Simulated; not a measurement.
**Varying the input for MnBr₂**

All trials start from this input:

```yaml
crystal:
  lattice:
    - [3.8200012807, 0.0, 0.0]
    - [-1.9100006403, 3.3082181515, 0.0]
    - [0.0, 0.0, 6.19]
  atoms:
    - { symbol: Mn, position: [0.0, 0.0, 0.0], spin: 4.0 }
    - { symbol: Br, position: [0.3333333333, 0.6666666667, 0.25] }
    - { symbol: Br, position: [0.6666666667, 0.3333333333, 0.75] }
basis:
  ecutwfc: 420
kpoints:
  mp_grid: { grid: [6, 6, 4] }
hamiltonian:
  xc: pbe
scf:
  occupations: { method: gaussian, width: 0.1 }
  lower_state_search: "off"
output:
  forces: true
  stress: true
  eigenvalues: true
  populations: true
magnetization:
  spin_polarized: true
```

Command:

```bash
dft run input.yaml --threads 1 --pin off --max-ram 1331MiB --backend cpu --events-out ev --progress --plain --runs-dir out
```

The run converges in 13 SCF iterations on 24 irreducible k-points: pressure 1.20 GPa, largest force 0.221 eV/Å, gap on the sampled k-points 1.42 eV, cell moment 5.00 μB.

The inputs are trials, many of them unsound on purpose. Their numbers show the effect of the settings and aren't properties of the material. Each trial's input is given as a difference from the reference's; energies are extrapolated to zero smearing where there is one, and pressure is positive in compression.

**Question.** Trial 1:

```diff
 crystal:
   atoms:
-    - { symbol: Mn, position: [0.0, 0.0, 0.0], spin: 4.0 }
-    - { symbol: Br, position: [0.3333333333, 0.6666666667, 0.25] }
-    - { symbol: Br, position: [0.6666666667, 0.3333333333, 0.75] }
+    - { symbol: Mn, position: [0.0, 0.0, 0.0], spin: 4.87 }
+    - { symbol: Br, position: [0.3333333333, 0.6666666667, 0.25], spin: 0.12 }
+    - { symbol: Br, position: [0.6666666667, 0.3333333333, 0.75], spin: 0.12 }
-basis:
-  ecutwfc: 420
+basis: {}
 kpoints:
-  mp_grid: { grid: [6, 6, 4] }
+  mp_grid: { kspacing: 0.8 }
 scf:
-  occupations: { method: gaussian, width: 0.1 }
+  occupations: { method: gaussian, width: 0.27 }
```

What does the program give?

**Answer.** The run converges in 13 SCF iterations on 6 irreducible k-points: energy 27.7 meV per atom above the reference, pressure 1.66 GPa, largest force 0.235 eV/Å, gap on the sampled k-points 1.51 eV, cell moment 5.00 μB.

**Question.** Trial 2:

```diff
 crystal:
   atoms:
-    - { symbol: Mn, position: [0.0, 0.0, 0.0], spin: 4.0 }
-    - { symbol: Br, position: [0.3333333333, 0.6666666667, 0.25] }
-    - { symbol: Br, position: [0.6666666667, 0.3333333333, 0.75] }
+    - { symbol: Mn, position: [0.0, 0.0, 0.0], spin: 4.87 }
+    - { symbol: Br, position: [0.3333333333, 0.6666666667, 0.25], spin: 0.12 }
+    - { symbol: Br, position: [0.6666666667, 0.3333333333, 0.75], spin: 0.12 }
 kpoints:
-  mp_grid: { grid: [6, 6, 4] }
+  mp_grid: { grid: [3, 5, 1] }
 scf:
+  mixing: { algorithm: anderson, ndim: 1, beta: 0.01, preconditioner: none }
+  max_iter: 72
```

How does this run end?

**Answer.** It warns that the mesh lowers the symmetry. The run stops unconverged after 72 SCF iterations:

```text
Error: did not converge after 72 iterations: onsite_residual = 2.08e-1 (threshold 1.00e-7), under the density mixer `anderson`; raise `scf.max_iter`, which need not help a stalled SCF, or adjust the mixing (`scf.mixing`) or, under a smearing, its width (`scf.occupations.width`, in either direction: another width is another result) …
```

Next try, with these keys changed back:

```diff
 scf:
-  mixing: { algorithm: anderson, ndim: 1, beta: 0.01, preconditioner: none }
```

The run converges in 13 SCF iterations on 8 irreducible k-points: energy 13.4 meV per atom below the reference, pressure 0.85 GPa, largest force 0.173 eV/Å, gap on the sampled k-points 1.56 eV, cell moment 5.00 μB. It warns that the mesh lowers the symmetry.

**Question.** Trial 3:

```diff
 crystal:
   atoms:
-    - { symbol: Mn, position: [0.0, 0.0, 0.0], spin: 4.0 }
-    - { symbol: Br, position: [0.3333333333, 0.6666666667, 0.25] }
-    - { symbol: Br, position: [0.6666666667, 0.3333333333, 0.75] }
+    - { symbol: Mn, position: [0.0, 0.0, 0.0], spin: 4.87 }
+    - { symbol: Br, position: [0.3333333333, 0.6666666667, 0.25], spin: 0.12 }
+    - { symbol: Br, position: [0.6666666667, 0.3333333333, 0.75], spin: 0.12 }
-basis:
-  ecutwfc: 420
+basis: {}
 hamiltonian:
+  dispersion: d4
```

What does the program give?

**Answer.** The run converges in 15 SCF iterations on 24 irreducible k-points: pressure -0.60 GPa, largest force 0.216 eV/Å, gap on the sampled k-points 1.42 eV, cell moment 5.00 μB.

**Question.** Trial 4:

```diff
 crystal:
   atoms:
-    - { symbol: Mn, position: [0.0, 0.0, 0.0], spin: 4.0 }
-    - { symbol: Br, position: [0.3333333333, 0.6666666667, 0.25] }
-    - { symbol: Br, position: [0.6666666667, 0.3333333333, 0.75] }
+    - { symbol: Mn, position: [0.0, 0.0, 0.0], spin: 4.87 }
+    - { symbol: Br, position: [0.3333333333, 0.6666666667, 0.25], spin: 0.12 }
+    - { symbol: Br, position: [0.6666666667, 0.3333333333, 0.75], spin: 0.12 }
 basis:
-  ecutwfc: 420
+  ecutwfc: "38 Ry"
+  ecutrho_ratio: 6
 kpoints:
-  mp_grid: { grid: [6, 6, 4] }
+  mp_grid: { kspacing: 1.4 }
 scf:
+  max_iter: 80
+  convergence: { dr2_threshold: "1e-11 eV" }
```

What does the program give?

**Answer.** The run converges in 17 SCF iterations on 2 irreducible k-points: energy 201 meV per atom above the reference, pressure 3.25 GPa, largest force 0.232 eV/Å, gap on the sampled k-points 1.47 eV, cell moment 5.00 μB.

Run times: 6 timed runs behind this (inputs of 3 atoms; 1 unconverged or failed) lasted 4.2 to 16 s of wall time each (median 9.4 s), on one thread (processor not recorded). For example: PBE single point (4 runs), 4.2 to 16 s each; PBE+D4 single point, 13 s. Each time covers all that its run computed. The program was a development build.
